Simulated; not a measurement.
**MgSe: what symmetry allows forces and stress to be**

```xyz
4
Lattice="4.4038 0.0000 0.0000 -2.2019 3.7560 -0.0067 0.0000 -0.0125 7.0145" Properties=species:S:1:pos:R:3 pbc="T T T"
Mg    2.2019    1.2167    3.4878
Mg    0.0000    2.5249    7.0088
Se    2.2019    1.1954    6.0765
Se    0.0000    2.5406    2.7033
```

Method: DFT PBEsol, scalar-relativistic, plane waves, PAW.

Settings: cutoff 420 eV, Γ-centred mesh 9×9×4 on the computed 4-atom cell, Gaussian smearing of 0.02 eV; no spin polarisation.

This distorted cell has space group Cm, with 2 operations.

**Question.** Without a calculation: in which directions can each atom feel a force?

**Answer.** A force must be left unchanged by every operation that keeps its atom in place, so it lies in the space that those operations leave fixed. Atoms that the group maps onto each other feel forces of one size.
```json
{"atom": "Mg1", "site symmetry": "m", "operations at the site": "2", "equivalent to atom": "1", "allowed force (Cartesian)": "in the plane normal to (1.00, 0.00, 0.00)"}
{"atom": "Mg2", "site symmetry": "m", "operations at the site": "2", "equivalent to atom": "2", "allowed force (Cartesian)": "in the plane normal to (1.00, 0.00, 0.00)"}
{"atom": "Se3", "site symmetry": "m", "operations at the site": "2", "equivalent to atom": "3", "allowed force (Cartesian)": "in the plane normal to (1.00, 0.00, 0.00)"}
{"atom": "Se4", "site symmetry": "m", "operations at the site": "2", "equivalent to atom": "4", "allowed force (Cartesian)": "in the plane normal to (1.00, 0.00, 0.00)"}
```

That leaves 8 independent force components of 12, tied by 2 conditions that the forces sum to zero, so 6 remain. A relaxation in this cell that keeps the symmetry moves the atoms in these directions alone.

**Question.** And the stress tensor?

**Answer.** It must be invariant under the point group, which leaves 4 independent components: xz, xy vanish.

**Question.** Do the computed values obey this?

**Answer.** Yes. Forces (eV/Å):
```
Mg1  0.000  0.347 -0.057
Mg2  0.000 -0.277 -0.038
Se3  0.000  0.317  0.496
Se4  0.000 -0.387 -0.401
```

Stress (GPa, compression positive, xx yy zz yz xz xy): -4.95 -2.82 -3.52 0.09 0.00 0.00. The program imposes the same operations on density, forces and stress, so this confirms the analysis and is no independent test of the calculation.

This wurtzite form isn't the usual stable structure of the compound.

Cost: the PBEsol single point behind this (4 atoms in its input) needed 58 s on one thread (processor not recorded). Command: `dft run input.yaml --threads 1 --pin off --max-ram 1331MiB --backend cpu --events-out ev --progress --plain --runs-dir out`. The program was a development build.
